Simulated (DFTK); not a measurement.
TaC, 2 atoms in the cell. The typed cell holds 2 atoms: a = 3.144 Å, b = 3.144 Å, c = 3.144 Å, α = 60.00°, β = 60.00°, γ = 60.00°.  The cell isn't the ideal one: atoms moved at random, drawn with an rms of 0.05 Å.

- Program: DFTK 0.8.2
- Task: single point
- Functional: PBE
- Potentials or basis: dojo.nc.sr.pbe.v0_4_1.standard.upf (PBE)
- Cutoff: 1116 eV
- k mesh: 10 × 10 × 10
- Occupations: fermi-dirac, width 0.05 eV
- Spin: no spin polarisation
- Valence electrons: C 4, Ta 13
- SCF tolerance on the density: 1e-06

Potentials or basis: dojo.nc.sr.pbe.v0_4_1.standard.upf (PBE).

The run is started by

```sh
$ julia --threads=1 run.jl  # save.jl only writes the numbers to a file and isn't shown; printed stress counts tension as positive; times include loading and compiling
```

Hardware: 1 thread of AMD EPYC 9R14 (Zen 4) (shared host).

Task: How long does it take, and how much memory?

Result: Wall time 22 min on 1 thread of AMD EPYC 9R14 (Zen 4) (shared host), peak memory 7.9 GiB. Counts: scf iterations 10, k points 1000, plane waves 1876, bands 13.
